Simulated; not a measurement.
# Cs3Bi: a single-point run

Wanted: a converged single-point run for Cs3Bi, and a check of what comes out. The structure is shown as the input types it.

Method: density functional or hybrid calculation with the settings of its input, plane waves (as first typed).

## 1. Starting point

Symmetry: Fm-3m, No. 225, cubic system. Conventional cell: a = 9.361 Å, b = 9.361 Å, c = 9.361 Å, α = 90.00°, β = 90.00°, γ = 90.00°. Cs (site symmetry -43m) is surrounded by 4 Cs at 4.05 Å and 4 Bi at 4.05 Å. Around Cs (site symmetry m-3m) lie 8 Cs at 4.05 Å. Bi (site symmetry m-3m) is surrounded by 8 Cs at 4.05 Å.

Coordinates:

```xyz
4
Lattice="0.0000 4.6805 4.6805 4.6805 0.0000 4.6805 4.6805 4.6805 0.0000" Properties=species:S:1:pos:R:3 pbc="T T T"
Cs    2.3402    2.3402    2.3402
Cs    7.0207    7.0207    7.0207
Cs    4.6805    4.6805    4.6805
Bi    0.0000    0.0000    0.0000
```

## 2. Running it

The input, input.yaml:

```yaml
crystal:
  lattice:
    - [0.0, 4.680487689, 4.680487689]
    - [4.680487689, 0.0, 4.680487689]
    - [4.680487689, 4.680487689, 0.0]
  atoms:
    - { symbol: Cs, position: [0.25, 0.25, 0.25] }
    - { symbol: Cs, position: [0.75, 0.75, 0.75] }
    - { symbol: Cs, position: [0.5, 0.5, 0.5] }
    - { symbol: Bi, position: [0.0, 0.0, 0.0] }
kpoints:
  mp_grid: { grid: [4, 4, 4] }
hamiltonian:
  xc: pbe
scf:
  occupations: { method: fixed }
  n_extra_bands: 5
  convergence: { dr2_threshold: 1.0 }
  max_iter: 52
output:
  forces: true
  stress: true
  eigenvalues: true
```

Command:

```bash
> dft run input.yaml --threads 4 --pin off --max-ram 4608MiB --backend cpu --events-out ev --progress --plain --runs-dir out
```

**Question.** How will this run end, and is anything wrong with its input?

This run ends as converged, with warnings (force scf threshold loose, stress scf threshold loose, unresolved pair at count). Its log warns: «scf.convergence.dr2_threshold = 1e0 eV is looser than this run's default, which is 1e-7 eV or tighter. The error in the forces grows as the threshold's square root ...»

The threshold asked is loose, but the program put off the close and ended at dr2 = 1.7e-8, so little accuracy was lost here.

Run again and compare: delete scf.convergence.dr2_threshold (the default then holds).

Time and hardware: of two timed runs behind this (inputs of 4 atoms), the shorter needed 2 s of wall time and the longer 2.1 s, on 4 threads of Arm Neoverse N1. For example: PBE single point, 2.1 s. The hosts were shared with other jobs. The program was a development build.
